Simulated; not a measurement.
# BaIn2: what symmetry allows forces and stress to be

```
CELL_PARAMETERS angstrom
-2.58029 4.24500 4.51553
2.58029 -4.24500 4.51553
2.63407 4.27798 -4.51553
ATOMIC_POSITIONS crystal
Ba 0.71652 0.46652 0.25000
Ba 0.28348 0.53348 0.75000
In 0.71594 0.18154 0.58634
In 0.28406 0.81846 0.41366
In 0.09520 0.12960 0.91366
In 0.90480 0.87040 0.08634
```

Method: DFT PBE, scalar-relativistic, plane waves, PAW.

Settings: cutoff 420 eV, Γ-centred mesh 8×8×8 on the computed 6-atom cell, Gaussian smearing of 0.10 eV; no spin polarisation.

This distorted cell has space group C2/c, with 4 operations.

Question: Without a calculation: in which directions can each atom feel a force?

Answer: A force must be left unchanged by every operation that keeps its atom in place, so it lies in the space that those operations leave fixed. Atoms that the group maps onto each other feel forces of one size.
| atom | site symmetry | operations at the site | equivalent to atom | allowed force (Cartesian) |
| --- | --- | --- | --- | --- |
| Ba1 | 2 | 2 | 1 | along (0.00, 0.00, 1.00) |
| Ba2 | 2 | 2 | 1 | along (0.00, 0.00, 1.00) |
| In3 | 1 | 1 | 3 | any direction |
| In4 | 1 | 1 | 3 | any direction |
| In5 | 1 | 1 | 3 | any direction |
| In6 | 1 | 1 | 3 | any direction |

That leaves 4 independent force components of 18. A relaxation in this cell that keeps the symmetry moves the atoms in these directions alone.

Question: And the stress tensor?

Answer: It must be invariant under the point group, which leaves 4 independent components: yz, xz vanish.

Question: Do the computed values obey this?

Answer: Yes. Forces (eV/Å):
```
Ba1  0.000  0.000 -0.225
Ba2  0.000  0.000  0.225
In3 -0.254  0.071  0.402
In4  0.254 -0.071 -0.402
In5  0.254 -0.071  0.402
In6 -0.254  0.071 -0.402
```

Stress (GPa, compression positive, xx yy zz yz xz xy): 1.17 0.46 -0.59 0.00 0.00 0.44. The program imposes the same operations on density, forces and stress, so this confirms the analysis and is no independent test of the calculation.

Cost: the PBE single point behind this (6 atoms in its input) needed 64 s of wall time on one thread (processor not recorded). The program was a development build.
